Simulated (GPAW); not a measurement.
MnAu2, 3 atoms in the cell. The structure is tetragonal, space group I4/mmm (No. 139). The conventional cell has a = 3.363 Å, b = 3.363 Å, c = 8.592 Å, α = 90.00°, β = 90.00°, γ = 90.00°. Around Au (site symmetry 4mm) lie 5 Au at 2.58 to 2.93 Å and 4 Mn at 2.70 Å. Mn (site symmetry 4/mmm) has 10 Au at 2.70 to 3.01 Å as nearest neighbours. 

* Program: GPAW 26.7.0
* Task: band structure
* Functional: PBEsol
* Potentials or basis: PAW data sets generated in the run's folder for this functional
* Cutoff: 600 eV
* Basis: pw
* k mesh: 7 × 7 × 7
* Occupations: fermi-dirac, width 0.05 eV
* Spin: collinear spin, ferromagnetic start
* Starting moments: [0.0, 0.0, 4.0] μB
* Maxiter: 150
* Band path: GXYSGZS1NPY1Z,XP
* Band points: 80

Potentials or basis: PAW data sets generated in the run's folder for this functional, pw.

Command:

```sh
$ gpaw-setup -f PBEsol Au Mn
$ OMP_NUM_THREADS=1 python run.py
```

Hardware: 1 thread of Arm Neoverse V2 (shared host).

**Question.** How long does it take, and how much memory?

**Answer.** Wall time 4.8 min on 1 thread of Arm Neoverse V2, with other jobs on the host, peak memory 0.55 GiB. Counts: scf iterations 18, plane waves 1636, bands 35, k points 40.
